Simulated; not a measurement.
Cu interstitial in ZrO$_{2}$

All numbers below come from DFT PBE, scalar-relativistic, plane waves, PAW. (420 eV cutoff, 2×2×2 k-mesh, shifted by half a step, Gaussian smearing of 0.01 eV, collinear spin)

Host crystal, relaxed:

```cif
data_structure
_symmetry_space_group_name_H-M 'P 1'
_symmetry_Int_Tables_number 1
_cell_length_a 3.6210
_cell_length_b 3.6210
_cell_length_c 5.2824
_cell_angle_alpha 90.000
_cell_angle_beta 90.000
_cell_angle_gamma 90.000
_cell_volume 69.26
loop_
_atom_site_label
_atom_site_type_symbol
_atom_site_fract_x
_atom_site_fract_y
_atom_site_fract_z
_atom_site_occupancy
Zr1 Zr 0.00000 0.00000 0.00000 1
Zr2 Zr 0.50000 0.50000 0.50000 1
O1 O 0.00000 0.50000 0.30719 1
O2 O 0.00000 0.50000 0.80719 1
O3 O 0.50000 0.00000 0.69281 1
O4 O 0.50000 0.00000 0.19281 1
```

Supercell of 48 atoms, rows in host cell vectors: 2 0 -1; 0 2 1; 0 -2 1. Atoms relax at the host's cell, keeping the symmetry that the supercell leaves at the site. The cell is small, so energies carry finite-size errors of tenths of an eV. The host's Kohn–Sham gap is 4.03 eV.

Starting moments were lost in some runs.

Defect: Cu interstitial at (0.000, 0.000, 0.500) of the host cell, charge 0.

Task: Give the relaxed supercell.

Result:
```
CELL_PARAMETERS angstrom
7.24200 0.00000 -5.28244
0.00000 7.24200 5.28244
0.00000 -7.24200 5.28244
ATOMIC_POSITIONS crystal
Zr 0.50000 0.50000 0.00000
Zr 0.49926 0.24717 0.24717
Zr 0.50074 0.74791 0.74791
Zr 0.50000 0.00000 0.50000
Zr 0.00000 0.25283 0.75209
Zr 0.00000 0.50949 0.50949
Zr 0.00000 0.99051 0.99051
Zr 0.00000 0.75209 0.25283
Zr 0.24934 0.75000 0.99934
Zr 0.26306 0.51306 0.25000
Zr 0.24934 0.99934 0.75000
Zr 0.26306 0.25000 0.51306
Zr 0.75066 0.50066 0.75000
Zr 0.75066 0.75000 0.50066
Zr 0.73694 0.25000 0.98694
Zr 0.73694 0.98694 0.25000
O 0.49618 0.76996 0.02414
O 0.50382 0.52797 0.27379
O 0.49618 0.02414 0.76996
O 0.50382 0.27379 0.52797
O 0.00000 0.53077 0.78008
O 0.00000 0.78008 0.53077
O 0.00000 0.28681 0.03269
O 0.00000 0.03269 0.28681
O 0.00000 0.77550 0.02900
O 0.00000 0.53634 0.28427
O 0.00000 0.02900 0.77550
O 0.00000 0.28427 0.53634
O 0.49731 0.52376 0.77306
O 0.49731 0.77306 0.52376
O 0.50269 0.27575 0.02645
O 0.50269 0.02645 0.27575
O 0.25418 0.73004 0.22621
O 0.25412 0.46731 0.46731
O 0.24932 0.96923 0.96923
O 0.25418 0.22621 0.73004
O 0.74582 0.47586 0.97203
O 0.75068 0.71992 0.71992
O 0.74588 0.21319 0.21319
O 0.74582 0.97203 0.47586
O 0.25349 0.72450 0.72450
O 0.24930 0.47355 0.97624
O 0.24930 0.97624 0.47355
O 0.25207 0.21573 0.21573
O 0.74651 0.47100 0.47100
O 0.75070 0.72694 0.22425
O 0.75070 0.22425 0.72694
O 0.74793 0.96366 0.96366
Cu 0.00000 0.25000 0.25000
```
Around the defect: 4 O at 2.07 Å, 4 O at 2.49 Å. The run ended with a moment of 0.00 μB, which may not be the ground spin state.

Wall times, where recorded: PBE single point (48 atoms), 7.9 s on 4 threads of AMD EPYC 7R43 (Zen 3); PBE relaxation (49 atoms), 97 s on 4 threads of AMD EPYC 9R45 (Zen 5). Launch command: `dft run input.yaml --threads 4 --pin off --max-ram 6144MiB --backend cpu --events-out ev --progress --plain --runs-dir out`. Each time covers all that its run computed. The machines were shared, and the program was a development build.
